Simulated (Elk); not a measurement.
Runs of Elk 11.2.3 (patched build) on TiAl. It takes space group Pm-3m (No. 221, cubic). The conventional cell has a = 3.179 Å, b = 3.179 Å, c = 3.179 Å, α = 90.00°, β = 90.00°, γ = 90.00°. Around Ti (site symmetry m-3m) lie 8 Al at 2.75 Å. Al (site symmetry m-3m) is surrounded by 8 Ti at 2.75 Å. The cell comes from a database or a generator and needn't be the stable form of this composition.

```tsv
task	level	cell	lmaxo	tasks	tshift	gap on the mesh (eV)	V0 of scaled cells (Å³/atom)	B0 (GPa)
equation of state	PBEsol	as given	8	-	-	-	15.73	118
equation of state	LDA	as given	8	-	-	-	(a)	125
single point	PBEsol	atoms moved at random, drawn with an rms of 0.05 Å	10	[0]	-	none	-	-
single point	PBEsol	as given	8	[0, 33, 43, 53]	no	none	-	-
```

Alike in all rows: potentials or basis APW+lo converged; no spin polarisation; k mesh 8 × 8 × 8; smearing fermi-dirac 0.05 eV; rgkmax 10.

Fill in the values left out.

(a) 15.26.

Caveats: some core charge leaks from the spheres (some runs).

A gap of «none» marks a metal or a gap under the smearing width.

Wall time of the runs with 2 atoms in the input: LDA equation of state, 3.7 min on 2 threads of AMD EPYC 7R43 (Zen 3); PBEsol single point (3 runs), 39 s to 19 min each on 2 threads of Intel Xeon Platinum 8375C (Ice Lake). This isn't a like-for-like benchmark. The hosts were shared with other jobs, which can slow a run.
